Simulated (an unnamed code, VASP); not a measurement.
# BAs: VASP beside the unnamed code

Wanted: the spread between two codes on one cell, functional and k mesh. The cell is taken from a series of runs on this material, whose earlier steps may have relaxed, scaled, displaced or heated it; both programs get it as it stands.

Method: plane waves, with VASP 6.6.1 beside it; PBEsol and PBE, in the unnamed code.

## (1) The structure

It takes space group F-43m (No. 216, cubic). Conventional cell: a = 4.777 Å, b = 4.777 Å, c = 4.777 Å, α = 90.00°, β = 90.00°, γ = 90.00°. Nearest to As lie 4 B at 2.07 Å. B has 4 As at 2.07 Å nearest. Farther neighbours are not listed.

## (2) VASP: single point, PBEsol

A single point takes one fixed geometry, so differences don't come from the geometry; what else differs is listed under the comparison.

Lines of VASP's logs that name or quote its potential files are left out.

INCAR

```
SYSTEM = BAs
PREC = Accurate
ENCUT = 420
EDIFF = 1E-06
NELM = 120
ISMEAR = 0
SIGMA = 0.01
LREAL = .FALSE.
ALGO = Normal
GGA = PS
NBANDS = 10
LORBIT = 11
LWAVE = .FALSE.
LCHARG = .FALSE.
ISIF = 2
LASPH = .TRUE.
GGA_COMPAT = .FALSE.
EFERMI = MIDGAP
KPAR = 2
```

POSCAR

```
BAs
1.0
    0.0000000000      2.3885000000      2.3885000000
    2.3885000000      0.0000000000      2.3885000000
    2.3885000000      2.3885000000      0.0000000000
As B
1 1
Direct
    0.7500000000      0.7500000000      0.7500000000
    0.0000000000      0.0000000000      0.0000000000
```

KPOINTS

```
Automatic mesh
0
Gamma
8 8 8
0 0 0
```

PAW data sets: As and B (PBE family, release 64).

Launch:

```
$ mpirun -np 2 vasp_std
```

Numbers of over 12 decimals in the logs are rounded to 6 here.

The log of the run:

```text
[banner, memory and clock lines left out]
running    2 mpi-ranks, on    1 nodes
 distrk:  each k-point on    1 cores,    2 groups
 distr:  one band on    1 cores,    1 groups

 POSCAR found type information on POSCAR AsB
 POSCAR found :  2 types and       2 ions
|                                                                             |
|               ----> ADVICE to this user running VASP <----                  |
|                                                                             |
|     You enforced a specific xc type in the INCAR file but a different       |
|     [... a line on the potential file left out ...]
|     I HOPE YOU KNOW WHAT YOU ARE DOING!                                     |
|                                                                             |

 LDA part: xc-table for (Slater+PW92), standard interpolation
 POSCAR, INCAR and KPOINTS ok, starting setup
 FFT: planning ... GRIDC
 FFT: planning ... GRID_SOFT
 FFT: planning ... GRID
 WAVECAR not read
 entering main loop
       N       E                     dE             d eps       ncg     rms          rms(c)
DAV:   1     0.780122975053E+01    0.78012E+01   -0.34367E+03   580   0.599E+02
DAV:   2    -0.123039498521E+02   -0.20105E+02   -0.19522E+02   780   0.964E+01
DAV:   3    -0.128080691558E+02   -0.50412E+00   -0.50356E+00   696   0.152E+01
DAV:   4    -0.128092154939E+02   -0.11463E-02   -0.11462E-02   706   0.837E-01
DAV:   5    -0.128092173761E+02   -0.18822E-05   -0.18822E-05   714   0.338E-02    0.483E+00
DAV:   6    -0.122786748352E+02    0.53054E+00   -0.13968E+00   618   0.508E+00    0.240E+00
DAV:   7    -0.122098839430E+02    0.68791E-01   -0.18556E-01   692   0.222E+00    0.923E-01
DAV:   8    -0.122007092837E+02    0.91747E-02   -0.19248E-02   640   0.790E-01    0.943E-02
DAV:   9    -0.122008427823E+02   -0.13350E-03   -0.63420E-04   658   0.163E-01    0.513E-02
DAV:  10    -0.122009007857E+02   -0.58003E-04   -0.97168E-05   638   0.602E-02    0.107E-02
DAV:  11    -0.122009033175E+02   -0.25318E-05   -0.19111E-06   720   0.109E-02    0.991E-03
DAV:  12    -0.122009031256E+02    0.19190E-06   -0.10720E-06   418   0.550E-03
   1 F= -.12200903E+02 E0= -.12200903E+02  d E =0.000000E+00
```

Hardware: 2 MPI ranks of Intel Xeon Platinum 8259CL at 2.50GHz (Skylake/Cascade Lake), shared host.

OUTCAR, selected parts (step 2):

```text
ion  position               nearest neighbor table
   1  0.750  0.750  0.750-   2 2.07   2 2.07   2 2.07   2 2.07
   2  0.000  0.000  0.000-   1 2.07   1 2.07   1 2.07   1 2.07

  LATTYP: Found a face centered cubic cell.
 ALAT       =     4.7770000000

 Subroutine GETGRP returns: Found 24 space group operations
 (whereof 24 operations were pure point group operations)

The static configuration has the point symmetry T_d .

 Found     29 irreducible k-points:

   k-points           NKPTS =     29   k-points in BZ     NKDIM =     29   number of bands    NBANDS=     10

   dimension x,y,z NGX =    24 NGY =   24 NGZ =   24
   dimension x,y,z NGXF=    48 NGYF=   48 NGZF=   48

   ENCUT  =  420.0 eV  30.87 Ry    5.56 a.u.   5.64  5.64  5.64*2*pi/ulx,y,z

   NELECT =       8.0000    total number of electrons

 k-points in reciprocal lattice and weights: Automatic mesh
   0.00000000  0.00000000  0.00000000       0.002
   0.12500000  0.00000000  0.00000000       0.016
   0.25000000  0.00000000  0.00000000       0.016
   0.37500000  0.00000000  0.00000000       0.016
   0.50000000  0.00000000  0.00000000       0.008
   0.12500000  0.12500000  0.00000000       0.012
   0.25000000  0.12500000  0.00000000       0.047
   0.37500000  0.12500000  0.00000000       0.047
   0.50000000  0.12500000  0.00000000       0.047
[...]
-0.37500000  0.50000000  0.12500000       0.023
  -0.25000000  0.50000000  0.25000000       0.012

 average (electrostatic) potential at core
       1 -48.5780       2 -26.9112

 E-fermi :   6.5912

 k-point     1 :       0.0000    0.0000    0.0000
  band No.  band energies     occupation
      1      -9.3923      2.00000
      2       6.0452      2.00000
      3       6.0452      2.00000
      4       6.0452      2.00000
      5       9.2846      0.00000
      6       9.2846      0.00000
      7       9.2846      0.00000
      8      10.7272      0.00000
      9      15.3915      0.00000
    ...

 k-point     2 :       0.1250    0.0000    0.0000
  band No.  band energies     occupation
      1      -9.1357      2.00000
      2       4.0667      2.00000
      3       5.6026      2.00000
      4       5.6026      2.00000
      5       9.4005      0.00000
      6       9.8657      0.00000
      7       9.8657      0.00000
      8      11.9921      0.00000
      9      16.3571      0.00000
    ...

 k-point     3 :       0.2500    0.0000    0.0000
  band No.  band energies     occupation
      1      -8.3882      2.00000
      2       1.0796      2.00000
      3       4.8888      2.00000
      4       4.8888      2.00000
      5       9.0705      0.00000
      6      10.6609      0.00000
      7      10.6609      0.00000
      8      13.8919      0.00000
      9      17.1423      0.00000
    ...

  Total        0.0113660      0.0113660      0.0113660     -0.0000000      0.0000000     -0.0000000
  in kB        0.6682082      0.6682082      0.6682082     -0.0000000      0.0000000     -0.0000000
  external PRESSURE =       0.6682082 kB  Pullay stress =       0.0000000 kB

  energy-cutoff  :      420.00
  volume of cell :       27.25
      direct lattice vectors                 reciprocal lattice vectors
     0.000000000  2.388500000  2.388500000    -0.209336404  0.209336404  0.209336404
     2.388500000  0.000000000  2.388500000     0.209336404 -0.209336404  0.209336404
     2.388500000  2.388500000  0.000000000     0.209336404  0.209336404 -0.209336404

 POSITION                                       TOTAL-FORCE (eV/Angst)
 -----------------------------------------------------------------------------------
      3.58275      3.58275      3.58275         0.000000      0.000000      0.000000
      0.00000      0.00000      0.00000        -0.000000     -0.000000     -0.000000
 -----------------------------------------------------------------------------------
    total drift:                               -0.000000     -0.000000     -0.000000

  FREE ENERGIE OF THE ION-ELECTRON SYSTEM (eV)
  ---------------------------------------------------
  free  energy   TOTEN  =       -12.2009031256 eV

  energy  without entropy=      -12.2009031256  energy(sigma->0) =      -12.20090313

 total charge
# of ion       s       p       d       tot
------------------------------------------
    1        1.175   1.665   0.088   2.928
    2        0.654   1.170   0.000   1.824
--------------------------------------------------
tot          1.829   2.835   0.088   4.752

[... 3 further parts left out ...]
```

The run ends at a pressure of 0.07 GPa.

## (3) the unnamed code: single point, PBEsol

The unnamed code runs on its default PAW (the set named soft_2) files.

The same cell, functional and mesh now go to the unnamed code, which takes its cutoff from its data sets.

input.yaml

```yaml
crystal:
  lattice:
    - [0.0, 2.3885, 2.3885]
    - [2.3885, 0.0, 2.3885]
    - [2.3885, 2.3885, 0.0]
  atoms:
    - { symbol: As, position: [0.75, 0.75, 0.75] }
    - { symbol: B, position: [0.0, 0.0, 0.0] }
kpoints:
  mp_grid: { grid: [8, 8, 8] }
scf:
  occupations: { method: fixed }
hamiltonian:
  xc: pbesol
  pseudopotentials: { kind: paw }
output:
  optics:
    e_range: [0, 20]
    de: 0.05
    sigma: 0.1
    nscf_kmesh: { grid: [12, 12, 12] }
    bands: { spectra_wanted_up_to: 20 }
```

Launch:

```
$ dft run input.yaml --threads 4 --pin off --max-ram 8192MiB --backend cpu --events-out ev --progress --plain --runs-dir out
```

The log of the run:

```text
Engine: dft, aarch64-unknown-linux-gnu
Pseudopotentials: kind: paw
Pseudopotential: As, paw, valence charge 15, recommended cutoff 420 eV (normal), As.paw
Pseudopotential: B, paw, valence charge 3, recommended cutoff 420 eV (normal), B.paw
Functional definition: PBEsol
  exchange = pbesol_x
  correlation = pbesol_c
Crystal: 2 atoms, lattice volume = 27.252 Å³
Basis set: ecut = 420 eV, 531 PW (Γ)
Bands: 13, of which v1, the nominal top of the filled ones, is band 9 counted from 1 (8 counted from 0)
Symmetry: 24 space group operations
Space group: F-43m (ITA 216), of the structure as read, at distance tolerance 3.0e-5 Å
k-points: 29 of 512 (time reversal used)
Non-local potential: As, projectors of the file, l = 0: 2, l = 1: 2, l = 2: 3, l = 3: 1
Non-local potential: B, projectors of the file, l = 0: 2, l = 1: 2, l = 2: 1
PAW form: soft (Blöchl's): semilocal exchange-correlation on the pseudo side does not see the compensation charge
PAW frozen core: As, regenerated for the run's functional, and the local potential with it (the file was generated under x = pbe(κ = 0.804, μ = 0.219515), c = pbe(β = 0.066725))
PAW frozen core: B, regenerated for the run's functional, and the local potential with it (the file was generated under x = pbe(κ = 0.804, μ = 0.219515), c = pbe(β = 0.066725))
PAW one-centre angular grid: As, 590 points (default); XC on 64 Gauss nodes
PAW one-centre angular grid: B, 110 points (default); XC on 64 Gauss nodes
Initial density: superposition of atomic densities (neutral atoms: chi_scale 0, normalization atom), corrected by the library's trained network
Initial wavefunctions: pseudopotential atomic-orbital guess
Functional: x = pbesol(κ = 0.804, μ = 0.123457), c = pbesol(β = 0.046)
SCF iter   1: F=—  HF=-4965.767501 eV  |F-HF|=—  |Δ(HF+E_count)|=         —  Δρ=4.71e-3  dr2=8.38e-3  ethr=1.77e-3  ⟨swp⟩=4.3  Hψ=1878  notcnv=0  defer=39
preconditioner: auto → none  [insulator: Δε(μ)=1.075 eV  Ē_g=12.380 eV  n_scr=8 (ndim 8)  ℏωp=20.1 eV  f_vac=0.001  ε∞_Penn≈3.6]
SCF iter   2: F=—  HF=-4965.764800 eV  |F-HF|=—  |Δ(HF+E_count)|=   2.70e-3  Δρ=1.01e-3  dr2=3.37e-4  ethr=4.66e-5  ⟨swp⟩=2.0  Hψ=702  notcnv=0  defer=52
SCF iter   3: F=—  HF=-4965.764702 eV  |F-HF|=—  |Δ(HF+E_count)|=   9.86e-5  Δρ=3.86e-4  dr2=3.07e-5  ethr=1.87e-6  ⟨swp⟩=2.0  Hψ=702  notcnv=0  defer=52
SCF iter   4: F=—  HF=-4965.764713 eV  |F-HF|=—  |Δ(HF+E_count)|=   1.16e-5  Δρ=1.62e-4  dr2=4.09e-6  ethr=1.71e-7  ⟨swp⟩=2.0  Hψ=486  notcnv=0  defer=1
SCF iter   5: F=—  HF=-4965.764715 eV  |F-HF|=—  |Δ(HF+E_count)|=   1.53e-6  Δρ=2.64e-5  dr2=8.45e-8  ethr=2.27e-8  ⟨swp⟩=2.0  Hψ=484  notcnv=0
SCF iter   6: F=—  HF=-4965.764715 eV  |F-HF|=—  |Δ(HF+E_count)|=   5.57e-7  Δρ=1.40e-6  dr2=2.55e-10  ethr=4.69e-10  ⟨swp⟩=2.0  Hψ=493  notcnv=0
SCF iter   7: F=-4965.764715 eV  HF=-4965.764715 eV  |F-HF|=0.00e0  |Δ(HF+E_count)|=  4.98e-10  Δρ=8.29e-8  dr2=7.23e-13  ethr=1.00e-12  ⟨swp⟩=3.6  Hψ=1238  notcnv=0
SCF 1 converged in 7 iterations: F = -4965.764715 eV  dr2 = 7.23e-13
  greatest PAW one-centre occupation: 0.999 electrons in one spin orbital (limit 2), on the As atom at site 0 (counted from 0), in its partial waves of l = 2
NSCF: frozen V_eff on 72 k-points
NSCF: frozen V_eff on 1 k-points
output.optics: what the bands over the 25 summed would add to eps1, eps2 and the energy-loss function is held between a lower and an upper bound (6 Lanczos steps). eps1, eps2 and their loss function (loss_summed_bands) are given on every row as the summed bands alone make them. Along an axis, on a row where the two bounds hold the loss function to about 1 % of the greater of itself and 0.5 % of |1/eps|, its cell (loss_completed) is given, with the completed eps1 and eps2 that it is formed of (a cell that is left empty reads nan in the table and null in the record). The two bounds hold it so along every axis on all 401 rows up to 20.000 eV. [rest of the remark cut]
SCF converged after 7 iterations
Free energy (F): -4965.764715 eV
Harris-Foulkes:  -4965.764715 eV  (|F-HF|=0.00e0)
Internal energy: -4965.764715 eV  (E = F + TS)
E sigma→0 (E₀):  -4965.764715 eV
Fermi energy:    11.035539 eV
--- Per-component energies (eV) ---
  E_band       = -212.162000
  E_kinetic    = 151.846527
  E_local      = -1696.387599  (includes V_loc(G=0)·N_el)
  E_nonlocal   = -655.503171
  E_hartree    = 939.756735
  E_xc         = -110.669750
  E_vxc        = -117.471253  (∫ρ·V_xc dr)
  E_paw        = -1870.013606  (= ΣΔE_a)
  E_vpaw       = 225.840024  (= ΣTr[D̂ρ^β])
  E_aug_tail   = 0.000007  (compensation charges beyond the density's cutoff)
  E_ewald      = -1725.774997
  E_core_change = 0.981140  (= ΣΔE_core)
  E_smearing   = -0.000000  (= −TS)
  E_closure    = 0.000000  (closes the sum)
  Σ components = -4965.764715   (vs F -4965.764715, Δ=0.00e0)
--- Band table (eV; the first three rows and the last of 29) ---
  k-point 0: bands = [... 5 lower, -4.4014, 11.0355, 11.0355, 11.0355, 14.2788, 14.2788, 14.2788, 15.6943]
  k-point 1: bands = [... 5 lower, -4.1448, 9.0587, 10.5941, 10.5941, 14.3885, 14.8597, 14.8597, 16.9700]
  k-point 2: bands = [... 5 lower, -3.3975, 6.0762, 9.8816, 9.8816, 14.0552, 15.6577, 15.6577, 18.8835]
  k-point 28: bands = [... 5 lower, -0.0553, 3.0008, 5.4991, 5.7963, 16.2210, 16.9413, 17.7156, 18.0505]
```

Wall time 5.5 s (4 threads of Arm Neoverse V2, shared host); peak memory 0.59 GiB.

The column dr2 measures how far the density is from self-consistency, as an energy; F and HF (Harris–Foulkes) agree once it is small.

## (4) Differences

Known differences besides the potentials themselves: fixed occupations in the unnamed code, narrow Gaussian smearing in VASP; the data sets hold 18 valence electrons in the unnamed code (on its default PAW (the set named soft_2) files) and 8 in VASP; the unnamed code makes its cores anew for this functional, VASP keeps those of its PBE data sets. Total energies have different zeros and are not compared.

Compared:

| quantity | unnamed code | VASP | difference |
| --- | --- | --- | --- |
| gap on the k mesh (eV) | 1.101 | 1.092 | +0.009 |

A gap on the mesh is an upper bound, since the band edges may lie between its points.

## (5) VASP: dielectric response, PBE

The response to a field tests empty states and converges slowly with the mesh.

Changes to INCAR since step 2:

```diff
@@ -3,3 +3,3 @@
 ENCUT = 420
-EDIFF = 1E-06
+EDIFF = 1E-08
 NELM = 120
@@ -9,3 +9,3 @@
 ALGO = Normal
-GGA = PS
+GGA = PE
 NBANDS = 10
@@ -15,2 +15,3 @@
 ISIF = 2
+LEPSILON = .TRUE.
 LASPH = .TRUE.
```

POSCAR is that of step 2.

KPOINTS is that of step 2.

Launch:

```
$ mpirun -np 2 vasp_std
```

The log of the run:

```text
[banner, memory and clock lines left out]
running    2 mpi-ranks, on    1 nodes
[...]
LDA part: xc-table for (Slater+PW92), standard interpolation
 POSCAR, INCAR and KPOINTS ok, starting setup
[...]
entering main loop
       N       E                     dE             d eps       ncg     rms          rms(c)
DAV:   1     0.856765439791E+01    0.85677E+01   -0.34353E+03   580   0.598E+02
DAV:   2    -0.115391309352E+02   -0.20107E+02   -0.19519E+02   780   0.965E+01
DAV:   3    -0.120423721590E+02   -0.50324E+00   -0.50269E+00   696   0.152E+01
DAV:   4    -0.120435311883E+02   -0.11590E-02   -0.11589E-02   708   0.844E-01
[...]
DAV:  13    -0.114036451229E+02   -0.57034E-07   -0.84482E-08   698   0.200E-03    0.114E-03
DAV:  14    -0.114036452378E+02   -0.11494E-06   -0.14712E-08   618   0.842E-04    0.105E-04
DAV:  15    -0.114036452441E+02   -0.63022E-08   -0.34964E-10   364   0.147E-04
   1 F= -.11403645E+02 E0= -.11403645E+02  d E =0.000000E+00
 Linear response reoptimize wavefunctions to high precision
[...]
RMM:   9    -0.745989073371E+00    0.10663E-05   -0.99367E-09  3123   0.316E-04    0.415E-05
RMM:  10    -0.745989529027E+00   -0.45566E-06   -0.12834E-08  2910   0.887E-05    0.538E-06
 change of polarisation eV/A/(eV/A) component  2 :     0.423     1.382     0.205
 dielectric tensor                  component  2 :     2.812    10.176     1.360
 Linear response to external field, progress :
  Direction:   3
       N       E                     dE             d eps       ncg     rms          rms(c)
RMM:   1    -0.696790891845E+00   -0.69679E+00   -0.32216E+00  4239   0.300E+00
RMM:   2    -0.713249134078E+00   -0.16458E-01   -0.72813E-03  3116   0.398E-01    0.127E+00
RMM:   3    -0.705518497051E+00    0.77306E-02   -0.56790E-03  3194   0.447E-01    0.747E-01
RMM:   4    -0.739681246556E+00   -0.34163E-01   -0.83698E-03  3141   0.570E-01    0.838E-02
[...]
RMM:   8    -0.745990121131E+00   -0.67686E-05   -0.41114E-08  3401   0.751E-04    0.153E-04
RMM:   9    -0.745989073910E+00    0.10472E-05   -0.85762E-09  3119   0.314E-04    0.407E-05
RMM:  10    -0.745989524631E+00   -0.45072E-06   -0.14211E-09  2920   0.926E-05    0.505E-06
 change of polarisation eV/A/(eV/A) component  3 :     0.328     0.343     1.382
 dielectric tensor                  component  3 :     2.175     2.278    10.176
 Born effective charges drift removed
```

Parts of OUTCAR (step 5):

```text
  Total        0.5855608      0.5855608      0.5855608     -0.0000000      0.0000000     -0.0000000
  in kB       34.4252315     34.4252315     34.4252315     -0.0000000      0.0000000     -0.0000000
  external PRESSURE =      34.4252315 kB  Pullay stress =       0.0000000 kB

 POSITION                                       TOTAL-FORCE (eV/Angst)
 -----------------------------------------------------------------------------------
      3.58275      3.58275      3.58275         0.000000     -0.000000      0.000000
      0.00000      0.00000      0.00000        -0.000000      0.000000     -0.000000
 -----------------------------------------------------------------------------------
    total drift:                               -0.000000     -0.000000     -0.000000

 MACROSCOPIC STATIC DIELECTRIC TENSOR (including local field effects in DFT)
 ------------------------------------------------------
          10.175622    -0.000000     0.000000
          -0.000000    10.175622     0.000000
          -0.000000    -0.000000    10.175622
 ------------------------------------------------------

[... 2 parts as in an earlier step ...]
```

## (6) the unnamed code: dielectric response, PBE

The same cell, functional and mesh now go to the unnamed code, which takes its cutoff from its data sets.

The cell is taken from a series of runs on this material, whose earlier steps may have relaxed, scaled, displaced or heated it; both programs get it as it stands.

input.yaml, the sections that differ from step 3:

```yaml
hamiltonian:
  xc: pbe
  pseudopotentials: { kind: paw }
dielectric:
  raman: true
# crystal, kpoints, scf: as in step 3
# output: removed
```

Launch:

```
$ dft run input.yaml --threads 4 --pin off --max-ram 8192MiB --backend cpu --events-out ev --progress --plain --runs-dir out
```

The log of the run:

```text
[...]
Crystal: 2 atoms, lattice volume = 27.252 Å³
Basis set: ecut = 420 eV, 531 PW (Γ), exchange–correlation on 48×48×48 points (8 copies of the dense FFT grid, shifted against one another)
Bands: 13, of which v1, the nominal top of the filled ones, is band 9 counted from 1 (8 counted from 0)
Symmetry: 24 space group operations
k-points: 95 of 512 (irreducible under 4 space group operations, time reversal used)
[...]
Z* charge neutrality: 4.179e-5 e pre-enforcement
  solved inside a basis spanned on kpoints, on 10×10×10 k-points transformed towards the longest dipole: ε∞ is read to err by 3.2e-2, Z* by 1.5e-2 e (field_mesh: kpoints solves on kpoints); Z* is corrected for what the basis lacks
  Raman tensors (in the event stream and the table raman_tensors.tsv): an entry may err by 2.4e-3 Å², one of the second-order susceptibility by 1.3e-2 pm/V (basis, points and sum rule); their sum over the sites missed zero by 1.750e-5 Å² ahead of its enforcement
[key lines of the parts left out:]
SCF converged after 7 iterations
Free energy (F): -5012.098095 eV
Fermi energy:    11.126702 eV
```

Elapsed: 45 s, on 4 threads of Arm Neoverse V2, shared host; peak memory 0.81 GiB.

## (7) Comparison

What differs besides the data sets and the points named for the pairs above, as far as they apply: VASP's response is taken on the typed mesh, the unnamed code refines its own for the field response alone; the data sets hold 18 valence electrons in the unnamed code (on its default PAW (the set named soft_2) files) and 8 in VASP. Total energies have different zeros and are not compared.

Both answers:

| quantity | unnamed code | VASP | difference |
| --- | --- | --- | --- |
| ε∞ xx | 9.77 | 10.18 | -3.96 % |
| ε∞ yy | 9.77 | 10.18 | -3.96 % |
| ε∞ zz | 9.77 | 10.18 | -3.96 % |

## (8) Results

```json
{
  "difference in gap on the k mesh (single point, PBEsol)": "0.0088 eV",
  "difference in ε∞ xx (dielectric response, PBE)": "-4.0 %"
}
```

**Reading.** The difference in ε∞ xx is -4.0 % (dielectric response, PBE), within the 5 % picked in this series as the mark of a large difference. The data sets hold unlike numbers of valence electrons (18 in the unnamed code and 8 in VASP), so part of the differences may come from the potentials. Such differences can come from data sets, numerical settings and the points named under the comparisons, not from the functional's error against experiment.

[Lines on the potential files, build, host, timing and source positions are cut from VASP's logs without a mark.]

[Logs are printed without paths, hosts, clocks, repeated set-up lines and the standing remarks that a program may print on its own settings, such as how far it seeks lower states.]

[Hosts, paths, dates, database ids (printed as entryN), source tags and the programs' standing remarks are cut or masked in the printed files.]

[VASP runs that did not converge can be left out without a line of their own.]
